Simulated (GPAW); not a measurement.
Crystal: I.

```
I
1.0
     3.63503   -2.39502    0.00000
     3.63503    2.39502    0.00000
     0.00000    0.00000    9.79344
I
4
Direct
  0.64930 0.35070 0.38440
  0.14930 0.85070 0.11560
  0.35070 0.64930 0.61560
  0.85070 0.14930 0.88440
```

| Quantity | Value |
| --- | --- |
| Program | GPAW 26.7.0 |
| Task | relaxation of cell and atoms |
| Functional | PBEsol |
| Potentials or basis | PAW data sets generated in the run's folder for this functional |
| Cutoff | 600 eV |
| Basis | pw |
| k mesh | 5 × 5 × 2 |
| Occupations | fermi-dirac, width 0.05 eV |
| Spin | no spin polarisation |

At the start: pressure 0.3 GPa; volume 42.63 Å³/atom.

How do energy, volume and symmetry change on relaxing?

Over 22 steps the energy falls by 54.6 meV/atom and the volume is 40.02 Å³/atom (-6.1 %); space group Cmce (No. 64, to 0.05 Å).

The path:
| step | energy change (eV) | largest force (eV/Å) | pressure (GPa) | volume (Å³) |
| --- | --- | --- | --- | --- |
| 1 | 0.0000 | 0.9069 | 0.34 | 170.52 |
| 2 | -0.0414 | 0.6582 | -0.13 | 170.69 |
| 3 | -0.0990 | 0.1724 | -1.04 | 170.51 |
| 4 | -0.1131 | 0.0454 | -1.24 | 169.80 |
| 5 | -0.1325 | 0.1377 | -1.31 | 167.86 |
| 6 | -0.1503 | 0.2431 | -1.06 | 165.09 |
| 7 | -0.1659 | 0.2509 | -0.59 | 162.51 |
| 8 | -0.1786 | 0.1558 | 0.00 | 160.57 |
| 9 | -0.1810 | 0.1337 | 0.11 | 160.47 |
| 10 | -0.1831 | 0.1351 | 0.15 | 160.39 |
| 11 | -0.1919 | 0.1712 | 0.23 | 159.74 |
| 12 | -0.2006 | 0.1782 | 0.24 | 158.68 |
| 13 | -0.2069 | 0.1124 | 0.17 | 157.69 |
| 14 | -0.2093 | 0.0348 | 0.08 | 157.35 |
| 15 | -0.2096 | 0.0257 | 0.06 | 157.35 |
| 16 | -0.2098 | 0.0306 | 0.05 | 157.39 |
| 17 | -0.2106 | 0.0568 | 0.01 | 157.60 |
| 18 | -0.2122 | 0.0881 | -0.04 | 158.05 |
| 19 | -0.2148 | 0.1086 | -0.09 | 158.94 |
| 20 | -0.2172 | 0.0817 | -0.09 | 159.80 |
| 21 | -0.2184 | 0.0227 | -0.03 | 160.11 |
| 22 | -0.2185 | 0.0010 | 0.00 | 160.07 |

Final structure:
```yaml
crystal:
  lattice:
    - [3.78136, -2.17252, 0.00000]
    - [3.78136, 2.17252, 0.00000]
    - [0.00000, -0.00001, 9.74223]
  atoms:
    - { symbol: I, position: [0.67080, 0.32920, 0.37672] }
    - { symbol: I, position: [0.17080, 0.82920, 0.12328] }
    - { symbol: I, position: [0.32920, 0.67080, 0.62328] }
    - { symbol: I, position: [0.82920, 0.17080, 0.87672] }
```

Caveat: the real-space grid changes only in steps as the cell moves.

Time and hardware: a run of the PBEsol cell relaxation behind this (4 atoms in its input) needed 6.5 min (wall time) on one thread of Intel Xeon 6975P-C (Granite Rapids). The host was shared with other jobs.
